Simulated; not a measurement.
What a change of settings does to a run on YbAg

The cell is the one relaxed in the Materials Project (mp-2266), not relaxed further here; entries there can be hypothetical. The listed cell was then made from it by scaling, straining or moving an atom.

First run: DFT, LDA, all-electron PAW with datasets made for the crystal, scalar-relativistic.

Command: `dft run input.yaml --threads 1 --pin off --max-ram 3072MiB --backend cpu --events-out ev --progress --plain --runs-dir out` The run took 17 s on 1 thread of Arm Neoverse V1, with other jobs on the host.

```yaml
crystal:
  lattice:
    - [3.5820257955, 0.0, 0.0]
    - [0.0, 3.5820257955, 0.0]
    - [0.0, 0.0, 3.5820257955]
  atoms:
    - { symbol: Yb, position: [0.5, 0.5, 0.5] }
    - { symbol: Ag, position: [0.0, 0.0, 0.0] }
kpoints:
  mp_grid: { grid: [10, 10, 10] }
scf:
  occupations: { method: fermi_dirac, width: 0.05 }
hamiltonian:
  xc: lda
  pseudopotentials: { kind: all_electron, datasets: crystal }
output:
  forces: true
  stress: true
  eigenvalues: true
  efg: { contact_densities: true }
```

Result: converged; pressure -3.37 GPa; 16 SCF iterations.

Where the f shell is localised, expect the real compound to differ from this run without U.

No spin–orbit coupling, which matters for the heavy atoms here.

The input is then changed:

```diff
@@ -14,4 +14,5 @@
   xc: lda
   pseudopotentials: { kind: all_electron, datasets: crystal }
+  hubbard: { sites: [{ species: Ag, l: d, u_eff: 1.0 }], double_counting: fll }
 output:
   forces: true
```

**Question.** What does the second run give?

**Answer.** It was refused before any iteration. The program says:
```
Error: 2 input errors — fix all and re-run
  2. hamiltonian.pseudopotentials.datasets: crystal with hamiltonian.hubbard without hamiltonian.hubbard.projectors: augmentation-sphere — beside datasets made for the crystal a Hubbard term projects on shells inside the augmentation spheres: set hamiltonian.hubbard.projectors: augmentation-sphere, with a U that was fitted under it, at the same cutoff radius
```
